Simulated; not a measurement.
**Charge transition levels of the Ca on the Ga site in GaN, term by term**

Computed with an electronic-structure code, DFT PBE, scalar-relativistic, plane waves, PAW. (420 eV cutoff, 2×2×2 k-mesh, shifted by half a step, Gaussian smearing of 0.01 eV, collinear spin in charge 0 alone)

Host crystal, relaxed:

```
Ga N
1.0
     3.21837    0.00000    0.00000
    -1.60919    2.78719    0.00000
     0.00000    0.00000    5.24317
Ga N
2 2
Direct
  0.66667 0.33333 0.49913
  0.33333 0.66667 0.99913
  0.66667 0.33333 0.87587
  0.33333 0.66667 0.37587
```

The Ca on the Ga site was set at (0.667, 0.333, 0.499) of the host cell, in a supercell of 36 sites (423 Å³), relaxed at fixed cell in each charge q, from a start with the atoms near it displaced at random. The host's Kohn–Sham gap is 1.71 eV and its static dielectric constant 10.9 (mean). For each charge: the supercell's free energy over the neutral one with q electrons exchanged at the valence band top, F(q) − F(0) + qE_v; the image-charge term; and the term that aligns the potential far from the defect with the host's.

| q | F(q) − F(0) + qE_v (eV) | image charge (eV) | alignment (eV) |
| --- | --- | --- | --- |
| 0 | 0.000 | 0.000 | 0.000 |
| -1 | 0.154 | 0.251 | -0.146 |

Problem. Add the terms and find the levels between neighbouring charges, ε(q/q′) = [A(q′) − A(q)]/(q − q′), with and without the two corrections.

Solution. A(q): 0.000 eV for 0, 0.259 eV for -1.
| level | corrected (eV over E_v) | uncorrected (eV) |
| --- | --- | --- |
| (0/-1) | 0.26 | 0.15 |

As a check, a point charge in a simple cubic cell of this volume has q²αe²/(2εL) = 0.250 q² eV (e² = 14.40 eV Å, α = 2.837, L = 7.51 Å); the shape of the real cell and the anisotropy of ε can change it somewhat. The term grows as q², so it pushes donor levels down and acceptor levels up.

Problem. Which of these charges is lowest with the Fermi level at the valence band top, at mid-gap and at the conduction band bottom?

Solution. The line A(q) + qE_F that lies lowest gives the charge: 0 at E_F = 0.00 eV, -1 at E_F = 0.86 eV, -1 at E_F = 1.71 eV. Charges beyond those computed could lie lower near the band edges.

Problem. The neutral defect forms at 1.81 eV with atoms taken from and returned to the elements. What are the formation energies at those three Fermi levels, and what share of sites would hold the defect at 1200 K with E_F at mid-gap, if the host still stood at that temperature?

Solution. E_f = E_f(0) + A(q) + qE_F = 1.81, 1.21, 0.35 eV. In the dilute limit the share is exp(−E_f/k_BT) = exp(−1.209/0.1034) = 8.4×10⁻⁶, leaving out degeneracy and vibrational entropy. Both elements stand at their elemental potentials, a limit that the host or competing compounds often put out of reach. The small cell and the narrow Kohn–Sham gap leave errors of tenths of an eV or more, which change the share by orders of magnitude.

Cost: 3 runs of about 55 core-minutes in all, on AMD EPYC (Zen 3) (shared hosts).